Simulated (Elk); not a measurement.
Momentum density of MgSc (Pm-3m)

```xyz
2
Lattice="3.5965 0.0000 0.0000 0.0000 3.5965 0.0000 0.0000 0.0000 3.5965" Properties=species:S:1:pos:R:3 pbc="T T T"
Mg    0.0000    0.0000    0.0000
Sc    1.7982    1.7982    1.7982
```

The conventional cell has a = 3.596 Å, b = 3.596 Å, c = 3.596 Å, α = 90.00°, β = 90.00°, γ = 90.00°. Around Mg (atom 1) lie 8 Sc at 3.11 Å. Around Sc (atom 2) lie 8 Mg at 3.11 Å.

Computed, not measured; unless marked otherwise by PBEsol, all-electron APW+lo in Elk 11.2.3 with local patches, scalar-relativistic. k mesh 8×8×8, Fermi-Dirac smearing of 0.054 eV, RKmax 7.5. Cell and positions are as listed in the database, not relaxed. This phase needn't be the one found at ambient conditions.

The momentum density of the 21 electrons in bands (cores left out) is summed up to 8 bohr⁻¹ and integrated over planes: J(p) = ∬ ρ(p) d²p⊥, in electrons a cell per bohr⁻¹, impulse approximation, no correlation correction.

What are the directional profiles (Cartesian directions)?

```json
{"p (bohr⁻¹)": "0.00", "J[100]": "8.567", "J[110]": "8.703", "J[111]": "8.511"}
{"p (bohr⁻¹)": "0.25", "J[100]": "8.097", "J[110]": "7.983", "J[111]": "7.996"}
{"p (bohr⁻¹)": "0.50", "J[100]": "6.610", "J[110]": "6.538", "J[111]": "6.841"}
{"p (bohr⁻¹)": "0.75", "J[100]": "4.637", "J[110]": "4.670", "J[111]": "4.551"}
{"p (bohr⁻¹)": "1.00", "J[100]": "3.608", "J[110]": "3.606", "J[111]": "3.662"}
{"p (bohr⁻¹)": "1.25", "J[100]": "2.951", "J[110]": "2.943", "J[111]": "2.932"}
{"p (bohr⁻¹)": "1.50", "J[100]": "2.304", "J[110]": "2.310", "J[111]": "2.294"}
{"p (bohr⁻¹)": "1.75", "J[100]": "1.755", "J[110]": "1.751", "J[111]": "1.762"}
{"p (bohr⁻¹)": "2.00", "J[100]": "1.364", "J[110]": "1.388", "J[111]": "1.367"}
{"p (bohr⁻¹)": "2.25", "J[100]": "1.058", "J[110]": "1.032", "J[111]": "1.042"}
{"p (bohr⁻¹)": "2.50", "J[100]": "0.795", "J[110]": "0.794", "J[111]": "0.795"}
{"p (bohr⁻¹)": "2.75", "J[100]": "0.605", "J[110]": "0.624", "J[111]": "0.619"}
{"p (bohr⁻¹)": "3.00", "J[100]": "0.492", "J[110]": "0.478", "J[111]": "0.485"}
{"p (bohr⁻¹)": "3.25", "J[100]": "0.394", "J[110]": "0.393", "J[111]": "0.388"}
{"p (bohr⁻¹)": "3.50", "J[100]": "0.309", "J[110]": "0.311", "J[111]": "0.309"}
{"p (bohr⁻¹)": "3.75", "J[100]": "0.250", "J[110]": "0.253", "J[111]": "0.256"}
{"p (bohr⁻¹)": "4.00", "J[100]": "0.213", "J[110]": "0.211", "J[111]": "0.209"}
```

How many electrons have |p| along the first direction under 4 bohr⁻¹?

Twice the area under J[100] is 19.81 (the cutoff trims the planes, and the coarse grid in p adds an error of a per cent or so) of 21; the rest lies at higher momentum, in the tails that orthogonality to the cores and any tightly bound shells give, or beyond the cutoff.

Known limits: this read-out of Elk was held against a second program or published values on a few crystals only; momentum cutoff trims the tails of tight shells; anisotropy of a metal carries mesh noise.

The Elk run behind this (2 atoms in its input, one SCF iteration) needed 47 s of wall time on one thread of Arm Neoverse V2. Command: `OMP_NUM_THREADS=1 elk`. The host was shared with other jobs.
